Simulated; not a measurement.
CdAg: projected DOS by orbital

```yaml
crystal:
  lattice:
    - [3.33000, 0.00000, 0.00000]
    - [0.00000, 3.33000, 0.00000]
    - [0.00000, 0.00000, 3.33000]
  atoms:
    - { symbol: Cd, position: [0.50000, 0.50000, 0.50000] }
    - { symbol: Ag, position: [0.00000, 0.00000, 0.00000] }
```

Atom numbers follow the list: Cd1, Ag2.

The cell is COD entry 9008796, as deposited and not checked against the literature; nothing was relaxed.

Level of theory: DFT, PBE, all-electron LAPW, scalar-relativistic.

Settings: a Γ-centred 12×12×12 k mesh, Fermi–Dirac smearing of 0.05 eV, basis error target 0.25 meV/atom, no spin polarisation.

States per eV for one atom of each kind, in 0.4 eV bins named by their centres, from the Fermi level, projected on a minimal set of Löwdin-orthogonalised atomic shells; orbitals are real harmonics on the Cartesian axes, equal curves share a column, and empty bins are left out, as is all above 4.0 eV, near the top of the computed bands.

Cd1 4d:

```
# E all dz2=dx2-y2 dxz=dyz=dxy
-9.5 0.97 0.15 0.22
-9.1 13.24 2.42 2.80
-8.7 8.62 1.66 1.77
-8.3 1.17 0.58 0.00
-7.9 0.01 0.00 0.00
-7.5 0.01 0.00 0.00
-7.1 0.02 0.00 0.00
-6.7 0.02 0.00 0.00
-6.3 0.03 0.01 0.01
-5.9 0.16 0.06 0.01
-5.5 0.03 0.01 0.00
-5.1 0.24 0.07 0.03
-4.7 0.15 0.01 0.04
-4.3 0.16 0.00 0.05
-3.9 0.02 0.00 0.00
-3.5 0.01 0.00 0.00
-3.1 0.01 0.00 0.00
-2.7 0.01 0.00 0.00
-2.3 0.01 0.00 0.00
-1.9 0.01 0.00 0.00
-1.5 0.01 0.00 0.00
-1.1 0.01 0.00 0.00
-0.7 0.01 0.00 0.00
-0.3 0.01 0.00 0.00
0.1 0.01 0.00 0.00
2.1 0.01 0.00 0.00
2.5 0.01 0.00 0.00
2.9 0.01 0.00 0.00
3.3 0.01 0.00 0.00
```

Ag2 4d:

```
# E all dz2=dx2-y2 dxz=dyz=dxy
-9.5 0.04 0.02 0.00
-9.1 0.43 0.06 0.10
-8.7 0.18 0.01 0.05
-8.3 0.01 0.00 0.00
-7.5 0.01 0.00 0.00
-7.1 0.02 0.00 0.00
-6.7 0.07 0.01 0.02
-6.3 0.23 0.03 0.06
-5.9 1.93 0.05 0.61
-5.5 1.27 0.22 0.28
-5.1 7.40 2.17 1.02
-4.7 6.25 1.00 1.41
-4.3 5.45 1.08 1.10
-3.9 0.47 0.12 0.08
-3.5 0.18 0.02 0.05
-3.1 0.12 0.01 0.03
-2.7 0.12 0.02 0.03
-2.3 0.13 0.04 0.02
-1.9 0.11 0.03 0.02
-1.5 0.09 0.02 0.01
-1.1 0.07 0.02 0.01
-0.7 0.05 0.01 0.01
-0.3 0.04 0.01 0.01
0.1 0.03 0.01 0.01
0.5 0.02 0.00 0.01
0.9 0.02 0.00 0.00
1.3 0.01 0.00 0.00
1.7 0.02 0.00 0.01
2.1 0.03 0.00 0.01
2.5 0.03 0.00 0.01
2.9 0.03 0.00 0.01
3.3 0.02 0.00 0.01
3.7 0.01 0.00 0.00
```

Cd1 5s:

```
# E all
-9.1 0.08
-8.7 0.07
-8.3 0.06
-7.9 0.08
-7.5 0.11
-7.1 0.14
-6.7 0.18
-6.3 0.26
-5.9 0.58
-5.5 0.03
-5.1 0.08
-4.7 0.07
-4.3 0.13
-3.9 0.14
-3.5 0.14
-3.1 0.13
-2.7 0.12
-2.3 0.12
-1.9 0.12
-1.5 0.12
-1.1 0.12
-0.7 0.12
-0.3 0.11
0.1 0.10
0.5 0.09
0.9 0.07
1.3 0.07
1.7 0.13
2.1 0.22
2.5 0.22
2.9 0.21
3.3 0.16
3.7 0.12
```

Ag2 5s:

```
# E all
-9.5 0.03
-9.1 0.12
-8.7 0.04
-8.3 0.06
-7.9 0.08
-7.5 0.11
-7.1 0.13
-6.7 0.15
-6.3 0.19
-5.9 0.19
-5.5 0.04
-5.1 0.21
-4.7 0.07
-4.3 0.08
-3.9 0.08
-3.5 0.09
-3.1 0.08
-2.7 0.12
-2.3 0.20
-1.9 0.22
-1.5 0.21
-1.1 0.19
-0.7 0.16
-0.3 0.13
0.1 0.11
0.5 0.09
0.9 0.07
1.3 0.06
1.7 0.07
2.1 0.14
2.5 0.21
2.9 0.22
3.3 0.18
3.7 0.15
```

Run time: the run behind this (2 atoms in its input) took 44 s on one thread (processor not recorded). The program was a development build.
